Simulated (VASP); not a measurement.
## AlH3: single point with PBEsol

The system is AlH3.

```xyz
32
Lattice="-4.3115 -2.4893 3.8230 4.3115 -2.4893 3.8230 0.0000 4.9785 3.8230" Properties=species:S:1:pos:R:3 pbc="T T T"
Al    0.1304   -0.1921    0.0591
Al   -0.0620    0.1025    5.6211
Al   -0.0130   -2.6232    3.9209
Al   -0.0078    2.4035    1.9148
Al   -2.3522    1.3564    3.6500
Al    2.5848   -1.4524    2.1646
Al    1.8502    1.3029    3.7740
Al   -2.1259   -0.7917    1.8368
H     0.9069    1.2869    6.5506
H    -1.5371   -0.4802    6.3488
H     0.5035   -1.3964    6.8130
H    -0.1053   -1.7181    5.3232
H     1.1205   -0.1758    4.4995
H    -0.3471    1.4579    4.6409
H    -4.0616    0.8564    6.9978
H     3.0492    0.0491    7.0104
H     0.2917    0.8119    2.8833
H     3.5846   -1.2395    4.6364
H    -3.1623    0.0513    4.6170
H    -1.4798   -1.4431    9.1414
H    -1.6597   -2.4413    6.8783
H     1.0526   -1.5360    3.0608
H     3.3425    1.9995    6.3608
H     1.2536    2.5626    4.7190
H    -0.9992    0.7472    8.2436
H    -2.7656   -2.8233    4.8196
H    -1.1851    0.5857    2.4364
H     1.0224   -3.4933    6.8929
H    -1.3331    3.0830    6.8692
H     1.4351    0.0911    8.8849
H    -0.6106    3.5609    4.9459
H     1.5610   -3.2359    3.9587
```

```yaml
Program: VASP 6.6.1
Task: single point
Functional: PBEsol
Potentials_or_basis: VASP PAW PBE potentials, release 64 (Al, H)
Cutoff: 520 eV
k_mesh: 2 × 2 × 2
Occupations: fermi-dirac, width 0.05 eV
Spin: no spin polarisation
Dipole_correction: no
Further_INCAR_settings: LREAL = Auto; ALGO = Normal; EDIFF = 1e-06; NBANDS = 46
```

```
Pressure               : 0.7 GPa
Largest force          : 2.038 eV/Å
Band gap on the k mesh : 0.99 eV, indirect (least direct gap 1.55 eV)
```

Forces in eV/Å, atoms in the order of the input:
```
Al   0.434  1.070  0.987
Al   0.179 -0.148  0.623
Al  -0.400  0.122 -1.000
Al  -1.465 -0.613 -0.378
Al   0.743  0.906  1.667
Al  -1.688  0.280 -0.497
Al  -0.322 -0.459  1.066
Al   0.268 -1.695 -0.443
H   -0.895 -0.716 -0.168
H    0.074  0.613 -0.189
H   -0.175  0.767 -0.377
H   -0.528 -0.207 -0.362
H    0.547  0.055  0.162
H   -1.455 -0.409 -0.016
H    1.260 -0.113 -0.084
H   -0.592 -0.191 -0.131
H    0.791  1.104 -0.524
H    0.207 -0.439 -0.549
H    0.892  0.202 -0.036
H    1.010 -0.429 -0.864
H    0.741 -0.866 -0.617
H    0.241  0.168 -0.493
H   -0.429  1.190  0.313
H    0.419 -0.178  0.111
H    0.799  0.920  0.073
H   -0.032  0.362 -0.180
H   -1.136 -0.780  0.633
H   -0.588 -0.427 -0.213
H    0.373 -0.468  0.443
H    0.332 -0.934 -0.412
H   -0.201  0.866 -0.133
H    0.597  0.445  1.587
```

Stress tensor (GPa, compression positive):
```
-1.05 -0.84  0.85
-0.84  0.22  0.16
 0.85  0.16  3.06
```

Levels at points of the mesh, in eV from the valence-band top:
```csv
k point,band 21,band 22,band 23,band 24,band 25,band 26,band 27,band 28
"(0.00, 0.00, 0.00)",-1.94,-1.33,-0.46,-0.21,1.34,2.28,3.07,3.54
"(0.50, 0.00, 0.00)",-1.67,-1.33,-0.51,0.00,1.97,2.44,2.94,3.02
"(0.00, 0.50, 0.00)",-1.52,-1.25,-0.99,-0.76,2.29,2.62,2.88,3.30
"(0.00, 0.00, 0.50)",-1.52,-1.03,-0.68,-0.49,2.09,2.65,2.73,3.04
"(0.50, 0.50, 0.00)",-1.23,-1.11,-0.77,-0.43,1.66,2.52,2.60,2.86
"(0.50, 0.00, 0.50)",-1.74,-1.28,-0.81,-0.28,1.70,1.87,2.24,2.79
"(0.00, 0.50, 0.50)",-1.37,-1.30,-0.73,-0.39,2.12,2.35,2.66,2.98
"(0.50, 0.50, 0.50)",-1.84,-1.42,-1.24,-1.00,0.99,1.42,1.92,2.19
```

Wall time 2.4 min on 1 thread of Intel(R) Xeon(R) Platinum 8488C (Sapphire Rapids), with other jobs on the host, peak memory 0.34 GiB.

Caveat: the k mesh is coarse (spacing up to 0.50 Å⁻¹), so the values aren't converged; the PAW data sets were made with another functional, which shifts forces and pressure a little. A k mesh can miss the band edges.
